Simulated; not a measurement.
**Calculated B-11 NMR of the central transition for BF3**

Cell: a Materials Project structure (computed, not necessarily an observed phase), atoms as given.

Space group P2_1/c (No. 14); a = 4.5765, b = 13.4811, c = 7.1278 Å, β = 108.43°.

```
site  Wyckoff  site symmetry       x       y       z
  B1       4e              1  0.8614  0.8646  0.2340
  B3       4e              1  0.5200  0.1160  0.2770
  F9       4e              1  0.7451  0.7206  0.7706
 F10       4e              1  0.0788  0.6349  0.6501
 F12       4e              1  0.7578  0.5516  0.7858
 F14       4e              1  0.7491  0.1484  0.4296
 F16       4e              1  0.2791  0.4268  0.8045
 F19       4e              1  0.5371  0.3720  0.5963
```

One atom of each set is listed.

All values are calculated (DFT, r2SCAN, plane waves and PAW, scalar-relativistic, 500 eV cutoff, Γ-centred 5×2×3 k-points, Fermi–Dirac smearing 0.02 eV), not measured.

B-11 has I = 3/2 and Q = 40.59 mb (Pyykkö 2018); at 18.8 T its Larmor frequency is ν₀ = 256.9 MHz. Only the quadrupole interaction is simulated: positions count from each site's isotropic chemical shift, and J coupling is left out, as are shift anisotropy and dipolar coupling, which fast spinning averages.

Problem. What does the B-11 spectrum (fast magic-angle spinning) show for each site?

Solution. 

```tsv
site	first shell	C_Q (MHz)	η	P_Q (MHz)	δ_QIS (ppm)	breadth (kHz)
B1	3 F at 1.31–1.33 Å	2.58	0.10	2.58	-2.53	1.43
B3	3 F at 1.31–1.32 Å	2.59	0.08	2.59	-2.54	1.43
```

δ_QIS = −(ν_Q²/30ν₀²)[I(I+1) − 3/4](1 + η²/3) × 10⁶ ppm with ν_Q = 3|C_Q|/[2I(2I−1)]; it falls as 1/B₀² in ppm, and the breadth as 1/B₀ in kHz.

At B1 and B3 V_zz stands upright on the plane through its three neighbours (within 1°) in each case.

The largest force is 0.3 eV/Å, so the atoms aren't at the calculated equilibrium and relaxing them would move these values.

Run time: the run behind this (32 atoms in its input) took 3.4 min of wall time on one thread of Arm Neoverse V1. Command: `dft run input.yaml --threads 1 --pin off --max-ram 2560MiB --backend cpu --events-out ev --progress --plain --runs-dir out`. The host was shared, so the time is rough. The program was a development build.
